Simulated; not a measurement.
A crystal relaxed with r2SCAN in a plane-wave code has space group P6_3/mmc (No. 194) and a = 6.072 Å, c = 10.765 Å.

| atom | site | x | y | z |
| --- | --- | --- | --- | --- |
| K | 4f | 0.3333 | 0.6667 | 0.9174 |
| K | 2b | 0.0000 | 0.0000 | 0.2500 |
| Xx | 2c | 0.6667 | 0.3333 | 0.7500 |

The r2SCAN gap is indirect, 0.81 eV (Γ–M (0.77 of the way from Γ) to Γ), below the direct gap of 0.83 eV at Γ. With HSE06 the valence top lies at H and the conduction bottom at Γ, 0.939 eV higher; the smallest vertical gap, at Γ, is 0.944 eV. Least and direct gap differ so little that the kind isn't settled. Meshes: r2SCAN 6×6×4, HSE06 6×6×2.

Task: Which element is Xx?
A. Sb
B. Nb
C. Bi
D. P

Result: A. Xx is Sb: K3Sb (P6_3/mmc) from a database of computed structures. K has 4 Sb at 3.58–3.94 Å and 1 K at 3.60 Å; K has 3 Sb at 3.51 Å; Sb has 11 K at 3.51–3.94 Å.

The values are computed, spin-unpolarised, and not measurements.

No spin-orbit coupling is included; it can move band edges with weight on the heavy atoms by tenths of an eV.

Where an edge lies off the special points, it is a point of the mesh or the k point where a search put PBE's edge or least direct gap, reused for the other functionals, whose own edges may lie a little apart.

The meshes of the hybrids are coarse, so their gaps aren't converged to the digits shown.

Run times: 7 timed runs behind this (inputs of 8 atoms) took 8.3 to 92 s of wall time each (median 19 s), on 2 threads of AMD EPYC 7R13 (Zen 3), plus one NVIDIA H100 GPU for 2 of the runs. Of these: PBE band structure, 19 s on 2 threads; HSE06 single point, 79 s on one NVIDIA H100 GPU, with 2 threads. Each time covers all that its run computed. The hosts were shared with other jobs. The program was a development build.
